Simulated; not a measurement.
**Cr2B: do energies and stresses tell the same story?**

Level of theory: DFT PBE, scalar-relativistic, plane waves, PAW.

Plane waves to 420 eV, a k mesh through Γ of 10×10×10 on the computed 6-atom cell and Gaussian smearing (0.10 eV); no spin polarisation.

Relaxed cell: I4/mcm, a = 5.135 Å, b = 5.135 Å, c = 4.275 Å, α = 90.00°, β = 90.00°, γ = 90.00°, 6 atoms in the primitive cell. Whether it is the stable form of this composition wasn't checked.

Energies at zero smearing and pressures from the stress tensor, at volumes with shape and atoms relaxed:
```
V (Å³/atom) E − E(first) (meV/atom) P (GPa)
      8.265                     0.00    48.67
      8.547                   -71.87    33.52
      8.829                  -119.09    20.57
      9.111                  -145.20     9.48
      9.392                  -153.23    -0.02
      9.674                  -145.78    -8.14
      9.956                  -125.10   -15.08
     10.332                   -80.22   -22.78
```

Problem. Check P = −dE/dV between neighbouring volumes, and get the bulk modulus from the pressures alone.

Solution. With 1 eV/Å³ = 160.2 GPa:
```json
{"middle V (Å³/atom)": "8.406", "−ΔE/ΔV (GPa)": "40.867", "mean P (GPa)": "41.096"}
{"middle V (Å³/atom)": "8.688", "−ΔE/ΔV (GPa)": "26.846", "mean P (GPa)": "27.046"}
{"middle V (Å³/atom)": "8.970", "−ΔE/ΔV (GPa)": "14.847", "mean P (GPa)": "15.023"}
{"middle V (Å³/atom)": "9.251", "−ΔE/ΔV (GPa)": "4.569", "mean P (GPa)": "4.730"}
{"middle V (Å³/atom)": "9.533", "−ΔE/ΔV (GPa)": "-4.235", "mean P (GPa)": "-4.080"}
{"middle V (Å³/atom)": "9.815", "−ΔE/ΔV (GPa)": "-11.763", "mean P (GPa)": "-11.613"}
{"middle V (Å³/atom)": "10.144", "−ΔE/ΔV (GPa)": "-19.138", "mean P (GPa)": "-18.931"}
```

The two differ by 0.23 GPa at most. The mean of two end pressures misses the average over a step by about ΔV² P″/12, up to 0.19 GPa here; with that taken off 0.07 GPa remains. The stress is the derivative of the free energy, not of the energy at zero smearing, and with free energies 0.01 GPa remains. Around V = 9.392 Å³/atom, the two neighbours give B = −V ΔP/ΔV = 9.392 × 17.62 / 0.564 = 293.6 GPa, against B0 = 292.5 GPa from the Birch–Murnaghan fit of the energies.

A ferromagnetic start lost its moments in a first run, so spin was left out; other magnetic orders weren't tried.

Cost: 9 runs of about 9.8 core-minutes in all, on Arm Neoverse V1 (shared hosts).